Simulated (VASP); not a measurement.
# SiC: a run that fails (infrared activities and static dielectric tensor)

SiC, F-43m (no. 216), 2 atoms in the cell. PBEsol, infrared activities and static dielectric tensor; PAW potentials Si, C (PBE set).

INCAR:
```
PREC     = Accurate       # precision mode
ENCUT    = 520            # plane-wave cutoff, eV
EDIFF    = 1E-8           # SCF threshold, eV
ISMEAR   = 0              # smearing method
SIGMA    = 0.02           # smearing width, eV
LREAL    = False          # projectors in reciprocal space
LASPH    = True           # aspherical terms in the spheres
ALGO     = Normal         # electronic algorithm
NELM     = 120            # most SCF steps
LWAVE    = False          # write WAVECAR
LCHARG   = False          # write CHGCAR
GGA      = PS             # functional
IBRION   = 8              # ionic algorithm
NSW      = 1              # ionic steps
LEPSILON = True           # dielectric tensor by DFPT
KPAR     = 1            
NCORE    = 2             
```

KPOINTS:
```
Automatic mesh
0
Gamma
  10 10 10
  0 0 0
```

POSCAR:
```
SiC
1.0
    0.0000000000      2.1790000000      2.1790000000
    2.1790000000      0.0000000000      2.1790000000
    2.1790000000      2.1790000000      0.0000000000
Si C
1 1
Direct
    0.0000000000      0.0000000000      0.0000000000
    0.7500000000      0.7500000000      0.7500000000
```

Commands:
```
cat potpaw_PBE.64/Si/POTCAR potpaw_PBE.64/C/POTCAR > POTCAR
mpirun -np 2 vasp_std > vasp.out
```

OSZICAR:
```
N       E                     dE             d eps       ncg     rms          rms(c)
DAV:   1     0.401121879879E+01    0.40112E+01   -0.39699E+03   776   0.823E+02
DAV:   2    -0.173175409683E+02   -0.21329E+02   -0.20048E+02  1072   0.108E+02
DAV:   3    -0.177111655813E+02   -0.39362E+00   -0.39362E+00   856   0.182E+01
DAV:   4    -0.177124296384E+02   -0.12641E-02   -0.12641E-02  1184   0.112E+00
DAV:   5    -0.177124299651E+02   -0.32670E-06   -0.32670E-06   888   0.166E-02    0.874E+00
DAV:   6    -0.159985164208E+02    0.17139E+01   -0.70937E+00   824   0.150E+01    0.391E+00
DAV:   7    -0.159293079641E+02    0.69208E-01   -0.33565E-01  1128   0.405E+00    0.176E+00
[... 8 lines left out ...]
       N       E                     dE             d eps       ncg     rms          rms(c)
RMM:   1    -0.191081555031E+00   -0.19108E+00   -0.65748E-01  1599   0.265E+00
RMM:   2    -0.194990202485E+00   -0.39086E-02   -0.17491E-03  1203   0.358E-01
RMM:   3    -0.195013485921E+00   -0.23283E-04   -0.22326E-05  1229   0.306E-02
RMM:   4    -0.195013869474E+00   -0.38355E-06   -0.34388E-07  1271   0.397E-03
RMM:   5    -0.195013879357E+00   -0.98825E-08   -0.67403E-09  1158   0.514E-04
```

VASP's last message:
```
VASP internal routines have requested a change of the k-point set. Unfortunately, this is only possible if NPAR=number of nodes. Please remove the tag NPAR from the INCAR file and restart the calculation
```

## What went wrong?

Cause: band parallelism (NCORE) with linear response. These routines change the set of k points on the way, which VASP can't do with NCORE above 1. KPAR is the way to run in parallel.

Changes that mend it:
```
- KPAR = 1
- NCORE = 2
+ KPAR = 2
```

Cost: 3 timed runs behind this (inputs of 2 atoms; 1 unconverged or failed) lasted 16 s to 33 min of wall time each, on 2 MPI ranks of AMD EPYC 7R13 (Zen 3). Among them: PBEsol relaxation, 33 min. The hosts were shared with other jobs, which can slow a run.
